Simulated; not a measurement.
Debugging a formation energy from the elements of VRu and its elements (the DFT code, driven from Python).

The script, `formation.py`:
```python
'''Heat of formation of VRu at zero temperature, after relaxing cells and atoms.'''

from collections import Counter
import warnings

import dft as az
import numpy as np
import pandas as pd

PHASES = {
    'VRu': (
        [[2.99, 0.0, 0.0], [0.0, 2.99, 0.0], [0.0, 0.0, 2.99]],
        [
            ('V', [0.5, 0.5, 0.5]),
            ('Ru', [0.0, 0.0, 0.0]),
        ],
    ),
    'V': (
        [[-1.51435, 1.51435, 1.51435], [1.51435, -1.51435, 1.51435], [1.51435, 1.51435, -1.51435]],
        [
            ('V', [0.0, 0.0, 0.0]),
        ],
    ),
    'Ru': (
        [[2.7058, 0.0, 0.0], [-1.3529, 2.343292, 0.0], [0.0, 0.0, 4.2819]],
        [
            ('Ru', [1 / 3, 2 / 3, 0.25]),
            ('Ru', [2 / 3, 1 / 3, 0.75]),
        ],
    ),
}
MOMENTS = {'V': 1.5}  # parallel starting moments in muB


def build(vectors, sites):
    crystal = az.Crystal(lattice=az.Lattice.of(vectors))
    for symbol, position in sites:
        crystal = crystal.atom(symbol, position)
    return crystal

POLARISED = {'VRu', 'V'}


def solve(name, crystal):
    calc = (
        crystal.calculation()
        .basis(500)
        .functional('r2scan')
        .kpoints(spacing=0.33)
        .occupations('cold', width=0.1)
        .stress()
    )
    if name in POLARISED:
        calc = calc.spin('collinear')
    if name in {'V', 'Ru'}:
        calc = calc.functional('lda')
    calc = calc.relax(force_tolerance=0.01, max_steps=30, cell=True)
    return calc.run()


def counts(outcome):
    return Counter(site.symbol for site in outcome.lattice.sites)

def formation_energy(outcome, mu):
    n = counts(outcome)
    return (outcome.report['energy_sigma0_ev'] - sum(k * mu[element] for element, k in n.items())) / sum(n.values())


def volume_per_atom(outcome):
    return abs(np.linalg.det(outcome.lattice.cell_ang)) / len(outcome.lattice.sites)

warnings.simplefilter('ignore')

phases = {name: build(*cell) for name, cell in PHASES.items()}
for name in ['VRu', 'V']:
    phases[name] = phases[name].moments({e: m for e, m in MOMENTS.items() if e in phases[name].species()})

done = {name: solve(name, crystal) for name, crystal in phases.items()}

# energy of one atom in its reference phase
references = {'V': 'V', 'Ru': 'Ru'}
mu = {element: done[name].report['energy_sigma0_ev'] / len(done[name].lattice.sites) for element, name in references.items()}

target = done['VRu']
heat = formation_energy(target, mu)
rows = [(name, len(o.lattice.sites), volume_per_atom(o), formation_energy(o, mu)) for name, o in done.items()]
print(pd.DataFrame(rows, columns=['phase', 'atoms', 'V (A^3/atom)', 'E_form (eV/atom)']).round(4).to_string(index=False))
```

```console
$ python formation.py
phase  atoms  V (A^3/atom)  E_form (eV/atom)
  VRu      2       13.4435           -94.815
    V      1       12.4280             0.000
   Ru      2       13.0777             0.000
```

No error stopped it. What is wrong with the input all the same?

The fault: the reference phases are run under another functional than the compound. The change:

```diff
--- before
+++ after
@@ -54,4 +54,2 @@
         calc = calc.spin('collinear')
-    if name in {'V', 'Ru'}:
-        calc = calc.functional('lda')
     calc = calc.relax(force_tolerance=0.01, max_steps=30, cell=True)
```

The mended script runs so:

```console
$ python formation.py
phase  atoms  V (A^3/atom)  E_form (eV/atom)
  VRu      2       13.4435           -0.3092
    V      1       13.3085            0.0000
   Ru      2       13.4832            0.0000
```

Caveats:
- The magnetic order follows from the starting moments and needn't be the lowest.
- For the metals among these phases the mesh is modest: differences between phases can be off by up to 40 meV an atom.
- r2SCAN tends to overestimate the moments of itinerant magnets.
- The cells come from databases of deposited and of computed structures, and not all need be stable phases.
- The compound is the structure given, not necessarily its lowest; energies are at zero temperature, with no correction for gases. Magnetic phases start from parallel moments and may not end in their lowest magnetic state. A semilocal functional's error on such energies is often 0.05 to 0.1 eV an atom, and 0.1 to 0.3 eV against gases such as O2 or F2.
- Hardware and time: 33 s on 1 thread of Arm Neoverse V2, on a shared host, peak memory 0.51 GiB.
